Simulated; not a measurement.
What does the program print for the nuclei with this input?

The cell is a computed structure from the Materials Project (it need not be an observed phase).

```yaml
crystal:
  lattice:
    - [8.150218, 0.0, 0.0]
    - [0.0, 4.401115, 0.0]
    - [0.0, 0.0, 6.036459]
  atoms:
    - { symbol: Na, position: [0.640242, 0.25, 0.268196] }
    - { symbol: Na, position: [0.140242, 0.25, 0.231804] }
    - { symbol: Na, position: [0.359758, 0.75, 0.731804] }
    - { symbol: Na, position: [0.859758, 0.75, 0.768196] }
    - { symbol: B, position: [0.105805, 0.25, 0.730099] }
    - { symbol: B, position: [0.605805, 0.25, 0.769901] }
    - { symbol: B, position: [0.894195, 0.75, 0.269901] }
    - { symbol: B, position: [0.394195, 0.75, 0.230099] }
    - { symbol: H, position: [0.980377, 0.25, 0.618747] }
    - { symbol: H, position: [0.480377, 0.25, 0.881253] }
    - { symbol: H, position: [0.019623, 0.75, 0.381253] }
    - { symbol: H, position: [0.519623, 0.75, 0.118747] }
    - { symbol: H, position: [0.226832, 0.25, 0.6098] }
    - { symbol: H, position: [0.726832, 0.25, 0.8902] }
    - { symbol: H, position: [0.773168, 0.75, 0.3902] }
    - { symbol: H, position: [0.273168, 0.75, 0.1098] }
    - { symbol: H, position: [0.890058, 0.976293, 0.150971] }
    - { symbol: H, position: [0.390058, 0.523707, 0.349029] }
    - { symbol: H, position: [0.109942, 0.476293, 0.849029] }
    - { symbol: H, position: [0.609942, 0.023707, 0.650971] }
    - { symbol: H, position: [0.109942, 0.023707, 0.849029] }
    - { symbol: H, position: [0.609942, 0.476293, 0.650971] }
    - { symbol: H, position: [0.890058, 0.523707, 0.150971] }
    - { symbol: H, position: [0.390058, 0.976293, 0.349029] }
kpoints:
  mp_grid: { grid: [4, 6, 5] }
scf:
  occupations: { method: fermi_dirac, width: 0.02 }
hamiltonian:
  xc: r2scan
  pseudopotentials: { kind: paw }
output:
  forces: true
  stress: true
  populations: true
  efg:
    quadrupole_moments_barn: { Na: 0.104, B: 0.04059, H: 0.00285783 }
    contact_densities: true
  write_density: true
  write_potential: true
  elf: true
  volumetric_format: npy
```

```sh
dft run input.yaml --threads 1 --pin off --max-ram 2560MiB --backend cpu --events-out ev --progress --plain --runs-dir out
```

Of the output, the block on the nuclei alone is shown; the set-up, the SCF iterations, energies, forces and stress are cut. One atom of each set with nearly equal values is shown.

```
--- PAW observables at the nuclei: V_zz in 10²¹ V/m², potentials from the cell's mean, atoms counted from 1 ---
  atom   1  Na V_zz =    +0.183598   η = 0.2808   by run symmetry: allowed   C_q = +0.4617 MHz
            electrostatic potential = -973.323570 V   contact ρ = 5892.165268 e/Å³
  atom   5  B  V_zz =    -0.140482   η = 0.4222   by run symmetry: allowed   C_q = -0.1379 MHz
            electrostatic potential = -318.838459 V   contact ρ = 484.559297 e/Å³
  atom   9  H  V_zz =    +1.765343   η = 0.0096   by run symmetry: allowed   C_q = +0.1220 MHz
            electrostatic potential = -37.512110 V   contact ρ = 3.128651 e/Å³
  atom  13  H  V_zz =    +1.753374   η = 0.0162   by run symmetry: allowed   C_q = +0.1212 MHz
            electrostatic potential = -37.396477 V   contact ρ = 3.148816 e/Å³
  atom  17  H  V_zz =    +1.725259   η = 0.0148   by run symmetry: allowed   C_q = +0.1192 MHz
            electrostatic potential = -37.348026 V   contact ρ = 3.146055 e/Å³
```

Hardware: 1 thread of Intel Xeon Platinum 8375C CPU @ 2.90GHz (Ice Lake) (x86_64; 2 cores open to the job, memory cap 2.5 GiB, no GPU), a shared host with a load of 0.2 a core. Wall time 43 s, CPU time 43 s, peak memory 1.1 GiB.

The lattice is static: at room temperature BH₄ may turn and average the couplings of its hydrogen.
